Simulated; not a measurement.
# In (I4/mmm): notebook, part 2 of 2

Earlier steps stand in the parts before.

### Step 3. Relaxation of cell and atoms, RPBE+D3(BJ)

File input.yaml:

```yaml
crystal:
  lattice:
    - [-1.62547, 1.62547, 2.4737]
    - [1.62547, -1.62547, 2.4737]
    - [1.62547, 1.62547, -2.4737]
  atoms:
    - { symbol: In, position: [0.0, 0.0, 0.0] }
hamiltonian:
  xc: rpbe
  pseudopotentials: { kind: paw }
  dispersion: d3bj
kpoints:
  mp_grid: { grid: [11, 11, 11] }
scf:
  occupations: { method: fermi_dirac, width: 0.05 }
output:
  forces: true
  stress: true
  eigenvalues: true
  write_density: true
  write_potential: true
  elf: true
  volumetric_format: npy
relax:
  f_tol: 0.01
  max_steps: 40
  cell: { stress_tol: 0.05 }
```

Potentials or basis: built-in PAW.

The run is started by

```sh
$ dft run input.yaml --threads 2 --pin off --max-ram 5632MiB --backend cpu --events-out ev --progress --plain --runs-dir out
```

Log:

```text
Warning: RAYON_NUM_THREADS=2 ignored (pool sized by the plan → 2); use --threads N
Engine: dft, aarch64-unknown-linux-gnu
Pseudopotentials: kind: paw
Pseudopotential: In, paw, valence charge 13, recommended cutoff 420 eV (normal), In.paw
Functional definition: RPBE
  parameter kappa = 0.804
  parameter beta = 0.06672455060314922
  exchange = rpbe_x(kappa = kappa, mu = beta*pi^2/3)
  correlation = pbe_c(beta = beta)
Crystal: 1 atoms, lattice volume = 26.144 Å³
Basis set: ecut = 420 eV, 533 PW (Γ), exchange–correlation on 48×48×48 points (8 copies of the dense FFT grid, shifted against one another)
Bands: 11, of which v1, the nominal top of the filled ones, is band 7 counted from 1 (6 counted from 0)
Symmetry: 16 space group operations
Space group: I4/mmm (ITA 139), of the structure as read, at distance tolerance 3.0e-5 Å
k-points: 126 of 1331
Non-local potential: In, projectors of the file, l = 0: 2, l = 1: 2, l = 2: 2, l = 3: 2
PAW form: soft (Blöchl's): semilocal exchange-correlation on the pseudo side does not see the compensation charge
PAW frozen core: In, regenerated for the run's functional, and the local potential with it (the file was generated under x = pbe(κ = 0.804, μ = 0.2195149727645171), c = pbe(β = 0.06672455060314922))
PAW one-centre angular grid: In, 590 points (default); XC on 64 Gauss nodes
Initial density: superposition of atomic densities (neutral atoms: chi_scale 0, normalization atom), corrected by the library's trained network
Initial wavefunctions: pseudopotential atomic-orbital guess
Functional: x = rpbe, c = pbe(β = 0.06672455060314922)
SCF iter   1: F=—  HF=-5608.309582 eV  |F-HF|=—  |Δ(HF+E_count)|=         —  Δρ=3.78e-3  dr2=1.90e-3  ethr=1.77e-3  ⟨swp⟩=5.3  Hψ=8252  notcnv=0
preconditioner: auto → none  [metal: Δε(μ)=0.045 eV  Ē_g=19.807 eV  σ=0.050 eV  W_gap=0.22  n_scr=8 (ndim 8)  ℏωp=26.2 eV  f_vac=0.000  D(μ)=0.46/eV (n_scr^D=0)  sad-step TF]
SCF iter   2: F=—  HF=-5608.308977 eV  |F-HF|=—  |Δ(HF+E_count)|=   6.05e-4  Δρ=1.67e-3  dr2=3.97e-4  ethr=1.46e-5  ⟨swp⟩=2.1  Hψ=3093  notcnv=0
SCF iter   3: F=—  HF=-5608.309034 eV  |F-HF|=—  |Δ(HF+E_count)|=   5.72e-5  Δρ=4.75e-4  dr2=3.39e-5  ethr=3.05e-6  ⟨swp⟩=1.0  Hψ=1341  notcnv=0
SCF iter   4: F=—  HF=-5608.309034 eV  |F-HF|=—  |Δ(HF+E_count)|=   4.21e-7  Δρ=4.80e-5  dr2=2.83e-7  ethr=2.61e-7  ⟨swp⟩=2.2  Hψ=2049  notcnv=0
iter 5 did not close the SCF: its close was put off for the readings that it lacked (scf_convergence_deferred on its scf_iter line)
SCF iter   5: F=-5608.309034 eV  HF=-5608.309034 eV  |F-HF|=1.21e-8  |Δ(HF+E_count)|=   5.25e-7  Δρ=1.15e-5  dr2=1.67e-8  ethr=2.18e-9  ⟨swp⟩=2.0  Hψ=1546  notcnv=0
SCF iter   6: F=-5608.309034 eV  HF=-5608.309034 eV  |F-HF|=1.13e-10  |Δ(HF+E_count)|=   3.74e-9  Δρ=1.57e-6  dr2=2.29e-10  ethr=1.29e-10  ⟨swp⟩=6.1  Hψ=7379  notcnv=0
SCF 1 converged in 6 iterations: F = -5608.309034 eV  dr2 = 2.29e-10
relax step   1: F+E_penalty+E_count = -5608.30903443 eV  Δ(F+E_penalty+E_count) = +0.000e0 eV  max|allowed force component| = 0.000e0 eV/Å  Δτ_max = 0.0000 Å  P = -14.700 GPa  Ω = 26.144 Å³  (6 SCF iters, dr2 threshold 1.00e-7 eV, accepted)
Crystal: 1 atoms, lattice volume = 22.698 Å³
[... 115 lines left out ...]
SCF converged after 5 iterations
Free energy (F): -5608.681293 eV
Harris-Foulkes:  -5608.681293 eV  (|F-HF|=8.19e-12)
Internal energy: -5608.679110 eV  (E = F + TS)
E sigma→0 (E₀):  -5608.680202 eV
Entropy (-TS):   -0.002183 eV (-2.183 meV/atom)
Fermi energy:    14.722491 eV
--- Per-component energies (eV) ---
  E_band       = 27.433228
  E_kinetic    = 245.406258
  E_local      = -909.584480  (includes V_loc(G=0)·N_el)
  E_nonlocal   = 366.244623
  E_hartree    = 363.680235
  E_xc         = -218.060646
  E_vxc        = -101.900481  (∫ρ·V_xc dr)
  E_paw        = -4161.119778  (= ΣΔE_a)
  E_vpaw       = -300.093195  (= ΣTr[D̂ρ^β])
  E_aug_tail   = 0.000025  (compensation charges beyond the density's cutoff)
  E_ewald      = -1292.398897
  E_disp       = -2.913806  (pairwise vdW)
  E_core_change = 0.067356  (= ΣΔE_core)
  E_smearing   = -0.002183  (= −TS)
  E_closure    = -0.000000  (closes the sum)
  Σ components = -5608.681293   (vs F -5608.681293, Δ=0.00e0)
--- Forces (eV/Å), atoms counted from 1 ---
  atom   1  In    -0.00000000     0.00000000     0.00000000
  max |Σ_I F_I| component: 1.97e-31 eV/Å
--- Stress (GPa, compression-positive) ---
       -0.023980       0.000000      -0.000000
        0.000000      -0.023980      -0.000000
        0.000000       0.000000      -0.035514
  P = ⅓ Tr σ = -0.0278 GPa (-0.278 kbar)
--- Band table (eV; the first three rows and the last of 126) ---
  k-point 0: bands = ["-0.5479", "-0.5479", "-0.3941", "-0.2387", "-0.0862", "3.0183", "26.5417", "27.6379", "27.6964", "27.6964", "31.0312"]
  k-point 1: bands = ["-0.5817", "-0.4898", "-0.3549", "-0.2597", "-0.0839", "3.3035", "26.0388", "26.1153", "26.1722", "26.9656", "30.2712"]
  k-point 2: bands = ["-0.6716", "-0.3580", "-0.3296", "-0.2467", "-0.0513", "4.1768", "23.8345", "23.9278", "25.1677", "25.5727", "25.9698"]
  k-point 125: bands = ["-0.8943", "-0.8009", "0.0937", "0.1827", "0.2105", "12.2568", "14.2005", "17.2190", "18.7511", "22.8505", "24.3767"]
--- Relaxed structure (12 steps of the walk, 11 accepted, 1 SCFs on fresh bases) ---
  F+E_penalty+E_count = -5608.68129297 eV   max|allowed force component| = 0.000e0 eV/Å   (the final SCF, on the basis selected at the relaxed cell)
  cell:  # Å, volume = 20.1049 Å³
    - [-1.5591754293584028, 1.5591754293584028, 2.0675267796615517]
    - [1.5591754293584028, -1.5591754293584028, 2.0675267796615517]
    - [1.5591754293584028, 1.5591754293584028, -2.0675267796615517]
  atoms:
    - { symbol: In, position: [0.0, 0.0, 0.0] }
```

rho_z.tsv:

```text
# z_ang	rho[e/angstrom^3]
# format = dft-planar-average/11
# lattice	-1.559175429	1.559175429	2.067526780
# lattice	1.559175429	-1.559175429	2.067526780
# lattice	1.559175429	1.559175429	-2.067526780
# sites	1
# site	49	0.000000000	0.000000000	0.000000000
0.000000	1.305795e0
0.125946	1.269245e0
0.251892	1.167082e0
0.377838	1.018883e0
0.503784	8.495468e-1
0.629729	6.824017e-1
[... 16 lines left out ...]
2.770810	1.167082e0
2.896755	1.269245e0
```

v_z.tsv:

```text
# z_ang	v_es[eV]	v_tot[eV]
# format = dft-planar-average/11
# xc	rpbe
# density_cutoff_ev	1680
# datasets	In=:simpson_from_first_knot:soft:shift=387462
# lattice	-1.559175429	1.559175429	2.067526780
# lattice	1.559175429	-1.559175429	2.067526780
# lattice	1.559175429	1.559175429	-2.067526780
# sites	1
# site	49	0.000000000	0.000000000	0.000000000
0.000000	1.677428e0	-1.188065e1
0.125946	1.803314e0	-1.169223e1
0.251892	2.186055e0	-1.112369e1
0.377838	2.834588e0	-1.017025e1
0.503784	3.748294e0	-8.841791e0
0.629729	4.903237e0	-7.182512e0
[... 16 lines left out ...]
2.770810	2.186055e0	-1.112369e1
2.896755	1.803314e0	-1.169223e1
```

Run time: 26 s. Hardware: 2 threads of Arm Neoverse N1, shared host; peak memory 0.34 GiB.

What came out:

| Property | Result |
| --- | --- |
| Free energy | -5608.6813 eV |
| Relaxed volume | 20.10 Å³/atom |
| Relaxed cell | a = 3.023 Å, b = 3.023 Å, c = 3.023 Å, α = 117.90°, β = 117.90°, γ = 93.69° |
| Space group after relaxing (to 0.05 Å) | I4/mmm (No. 139) |
| Energy gained by relaxing | 372.3 meV/atom |
| Ionic steps | 12 |
| Pressure after relaxing | 0.0 GPa |
| Band gap on the k mesh | none (metal or under the smearing width) |

The path:
```tsv
step	energy change (eV)	largest force (eV/Å)	volume (Å³)
1	0.0000	0.0000	26.14
2	-0.2746	0.0000	22.70
3	-0.3649	0.0000	20.10
4	-0.3655	0.0000	20.14
5	-0.3656	0.0000	20.16
6	-0.3658	0.0000	20.15
7	-0.3664	0.0000	20.14
8	-0.3708	0.0000	20.07
9	-0.3725	0.0000	20.17
10	-0.3737	0.0000	20.11
11	-0.3737	0.0000	20.10
12	-0.3723	0.0000	20.10
```

Final structure:
```
CELL_PARAMETERS angstrom
-1.55918 1.55918 2.06753
1.55918 -1.55918 2.06753
1.55918 1.55918 -2.06753
ATOMIC_POSITIONS crystal
In 0.00000 0.00000 0.00000
```

Levels at points of the mesh, in eV from the Fermi level:
```tsv
k point	band 4	band 5	band 6	band 7	band 8	band 9
(0.00, 0.00, 0.00)	-14.96	-14.81	-11.70	11.82	12.92	12.97
```

Caveat: the volume moved by over 15 %; the plane-wave basis is chosen anew once the cell has moved, so the energies of steps on either side of that aren't comparable; the volume moved by -23 % from the deposited cell, more than functionals usually miss; pairwise dispersion overbinds metals, which lowers pressure and volume; the PAW data sets come from PBE, with cores solved anew for the run's functional, which leaves a small shift of forces and pressure.

### Step 4. Relaxation of cell and atoms, RPBE+D4

input.yaml: that of step 3 with these lines changed.

```diff
@@ -10,3 +10,3 @@
   pseudopotentials: { kind: paw }
-  dispersion: d3bj
+  dispersion: d4
 kpoints:
```

Potentials or basis: built-in PAW.

The run is started by

```sh
$ dft run input.yaml --threads 2 --pin off --max-ram 5632MiB --backend cpu --events-out ev --progress --plain --runs-dir out
```

Log:

```text
Warning: RAYON_NUM_THREADS=2 ignored (pool sized by the plan → 2); use --threads N
Engine: dft, aarch64-unknown-linux-gnu
Pseudopotentials: kind: paw
Pseudopotential: In, paw, valence charge 13, recommended cutoff 420 eV (normal), In.paw
Functional definition: RPBE
  parameter kappa = 0.804
  parameter beta = 0.06672455060314922
  exchange = rpbe_x(kappa = kappa, mu = beta*pi^2/3)
  correlation = pbe_c(beta = beta)
Crystal: 1 atoms, lattice volume = 26.144 Å³
Basis set: ecut = 420 eV, 533 PW (Γ), exchange–correlation on 48×48×48 points (8 copies of the dense FFT grid, shifted against one another)
Bands: 11, of which v1, the nominal top of the filled ones, is band 7 counted from 1 (6 counted from 0)
Symmetry: 16 space group operations
Space group: I4/mmm (ITA 139), of the structure as read, at distance tolerance 3.0e-5 Å
k-points: 126 of 1331
[... 83 lines left out ...]
  E_ewald      = -1182.857465
  E_disp       = -0.612852  (pairwise vdW)
  E_core_change = 0.067356  (= ΣΔE_core)
  E_smearing   = -0.005226  (= −TS)
  E_closure    = 0.000000  (closes the sum)
  Σ components = -5606.858961   (vs F -5606.858961, Δ=0.00e0)
--- Forces (eV/Å), atoms counted from 1 ---
  atom   1  In     0.00000000     0.00000000    -0.00000000
  max |Σ_I F_I| component: 1.97e-31 eV/Å
--- Stress (GPa, compression-positive) ---
       -0.014963       0.000000       0.000000
        0.000000      -0.014963       0.000000
        0.000000       0.000000      -0.012209
  P = ⅓ Tr σ = -0.0140 GPa (-0.140 kbar)
--- Band table (eV; the first three rows and the last of 126) ---
  k-point 0: bands = ["-4.3407", "-4.3407", "-4.3242", "-4.1756", "-4.1581", "0.8418", "20.9408", "20.9755", "20.9755", "21.8089", "24.2758"]
  k-point 1: bands = ["-4.3575", "-4.3132", "-4.2989", "-4.1900", "-4.1504", "1.0808", "19.6707", "19.7064", "20.1810", "20.9442", "24.5184"]
  k-point 2: bands = ["-4.4024", "-4.2416", "-4.2377", "-4.2296", "-4.1223", "1.8045", "17.8025", "17.8463", "18.4946", "19.7684", "21.0544"]
  k-point 125: bands = ["-4.5263", "-4.4441", "-4.0371", "-3.9918", "-3.9789", "8.3836", "8.5126", "13.0735", "14.4358", "17.7328", "19.1072"]
--- Relaxed structure (5 steps of the walk, 5 accepted, 1 SCFs on fresh bases) ---
  F+E_penalty+E_count = -5606.85896085 eV   max|allowed force component| = 0.000e0 eV/Å   (the final SCF, on the basis selected at the relaxed cell)
  cell:  # Å, volume = 26.2267 Å³
    - [-1.674668981657705, 1.674668981657705, 2.337900781247271]
    - [1.674668981657705, -1.674668981657705, 2.337900781247271]
    - [1.674668981657705, 1.674668981657705, -2.337900781247271]
  atoms:
    - { symbol: In, position: [0.0, 0.0, 0.0] }
```

rho_z.tsv:

```text
# z_ang	rho[e/angstrom^3]
# format = dft-planar-average/11
# lattice	-1.674668982	1.674668982	2.337900781
# lattice	1.674668982	-1.674668982	2.337900781
# lattice	1.674668982	1.674668982	-2.337900781
# sites	1
# site	49	0.000000000	0.000000000	0.000000000
0.000000	1.071626e0
0.138662	1.036865e0
0.277324	9.407306e-1
0.415986	8.040601e-1
0.554647	6.522165e-1
0.693309	5.074937e-1
[... 16 lines left out ...]
3.050560	9.407306e-1
3.189222	1.036865e0
```

v_z.tsv:

```text
# z_ang	v_es[eV]	v_tot[eV]
# format = dft-planar-average/11
# xc	rpbe
# density_cutoff_ev	1680
# datasets	In=:simpson_from_first_knot:soft:shift=387462
# lattice	-1.674668982	1.674668982	2.337900781
# lattice	1.674668982	-1.674668982	2.337900781
# lattice	1.674668982	1.674668982	-2.337900781
# sites	1
# site	49	0.000000000	0.000000000	0.000000000
0.000000	4.413796e-1	-1.166741e1
0.138662	5.641695e-1	-1.148275e1
0.277324	9.380406e-1	-1.092517e1
0.415986	1.572274e0	-9.989781e0
0.554647	2.463424e0	-8.690473e0
0.693309	3.581319e0	-7.080024e0
[... 16 lines left out ...]
3.050560	9.380406e-1	-1.092517e1
3.189222	5.641695e-1	-1.148275e1
```

Wall time 13 s (2 threads of Arm Neoverse N1, shared host); peak memory 0.33 GiB.

What came out:

| Property | Result |
| --- | --- |
| Free energy | -5606.8590 eV |
| Relaxed volume | 26.23 Å³/atom |
| Relaxed cell | a = 3.328 Å, b = 3.328 Å, c = 3.328 Å, α = 119.57°, β = 119.57°, γ = 90.74° |
| Space group after relaxing (to 0.05 Å) | I4/mmm (No. 139) |
| Energy gained by relaxing | 1.6 meV/atom |
| Ionic steps | 6 |
| Pressure after relaxing | 0.0 GPa |
| Band gap on the k mesh | none (metal or under the smearing width) |

The path:
```csv
step,energy change (eV),largest force (eV/Å),volume (Å³)
1,0.0000,0.0000,26.14
2,-0.0005,0.0000,26.25
3,-0.0013,0.0000,26.43
4,-0.0015,0.0000,26.31
5,-0.0016,0.0000,26.23
6,-0.0016,0.0000,26.23
```

Final structure:
```cif
data_structure
_symmetry_space_group_name_H-M 'P 1'
_symmetry_Int_Tables_number 1
_cell_length_a 3.3279
_cell_length_b 3.3279
_cell_length_c 3.3279
_cell_angle_alpha 119.573
_cell_angle_beta 119.573
_cell_angle_gamma 90.741
_cell_volume 26.23
loop_
_atom_site_label
_atom_site_type_symbol
_atom_site_fract_x
_atom_site_fract_y
_atom_site_fract_z
_atom_site_occupancy
In1 In 0.00000 0.00000 0.00000 1
```

Levels at points of the mesh, in eV from the Fermi level:
```tsv
k point	band 4	band 5	band 6	band 7	band 8	band 9
(0.00, 0.00, 0.00)	-14.57	-14.55	-9.55	10.55	10.58	10.58
```

Caveat: the plane-wave basis is chosen anew once the cell has moved, so the energies of steps on either side of that aren't comparable; pairwise dispersion overbinds metals, which lowers pressure and volume; the PAW data sets come from PBE, with cores solved anew for the run's functional, which leaves a small shift of forces and pressure. Zero-point motion and thermal expansion aren't in these numbers.

### Step 5. Relaxation of cell and atoms, revPBE+D3(BJ)

input.yaml: that of step 4 with these lines changed.

```diff
@@ -8,5 +8,5 @@
 hamiltonian:
-  xc: rpbe
+  xc: revpbe
   pseudopotentials: { kind: paw }
-  dispersion: d4
+  dispersion: d3bj
 kpoints:
```

The run is started by

```sh
$ dft run input.yaml --threads 2 --pin off --max-ram 5632MiB --backend cpu --events-out ev --progress --plain --runs-dir out
```

It took 14 s on 2 threads of Arm Neoverse N1, shared host; peak memory 0.33 GiB.

The run converged. Its results:

```yaml
Free_energy: -5604.4366 eV
Relaxed_volume: 25.68 Å³/atom
Relaxed_cell: a = 3.333 Å, b = 3.333 Å, c = 3.333 Å, α = 121.22°, β = 121.22°, γ = 87.91°
Space_group_after_relaxing_to_0.05_Å: I4/mmm (No. 139)
Energy_gained_by_relaxing: 3.2 meV/atom
Ionic_steps: 6
Pressure_after_relaxing: 0.0 GPa
Band_gap_on_the_k_mesh: none (metal or under the smearing width)
```

The path:
```csv
step,energy change (eV),largest force (eV/Å),volume (Å³)
1,0.0000,0.0000,26.14
2,-0.0015,0.0000,25.78
3,-0.0030,0.0000,25.40
4,-0.0033,0.0000,25.61
5,-0.0033,0.0000,25.68
6,-0.0032,0.0000,25.68
```

Final structure:
```
CELL_PARAMETERS angstrom
-1.63567 1.63567 2.39924
1.63567 -1.63567 2.39924
1.63567 1.63567 -2.39924
ATOMIC_POSITIONS crystal
In 0.00000 0.00000 0.00000
```

Levels at points of the mesh, in eV from the Fermi level:
| k point | band 2 | band 3 | band 4 | band 5 | band 6 | band 7 | band 8 | band 9 | band 10 | band 11 |
| --- | --- | --- | --- | --- | --- | --- | --- | --- | --- | --- |
| (0.00, 0.00, 0.00) | -14.71 | -14.71 | -14.57 | -14.52 | -9.69 | 10.73 | 10.73 | 10.83 | 11.50 | 14.06 |

Caveat: the plane-wave basis is chosen anew once the cell has moved, so the energies of steps on either side of that aren't comparable; pairwise dispersion overbinds metals, which lowers pressure and volume; the PAW data sets come from PBE, with cores solved anew for the run's functional, which leaves a small shift of forces and pressure.

### Step 6. The runs side by side

```csv
level,gap on the mesh (eV),pressure (GPa),relaxed volume (Å³/atom)
PBEsol+D4,none,0.0,24.82
RPBE+D3(BJ),none,0.0,20.10
RPBE+D4,none,0.0,26.23
revPBE+D3(BJ),none,0.0,25.68
```

Alike in all rows: task relaxation of cell and atoms; potentials or basis built-in PAW; no spin polarisation; cell relaxed; k mesh 11 × 11 × 11; cutoff (eV) 420; smearing fermi-dirac 0.05 eV.

Caveats: the plane-wave basis is chosen anew once the cell has moved, so the energies of steps on either side of that aren't comparable; pairwise dispersion overbinds metals, which lowers pressure and volume; the PAW data sets come from PBE, with cores solved anew for the run's functional, which leaves a small shift of forces and pressure; the volume moved by over 15 % (some runs); the volume moved by -23 % from the deposited cell, more than functionals usually miss (some runs).

Total energies depend on the potentials used, so only differences within one code and one set of settings carry meaning.
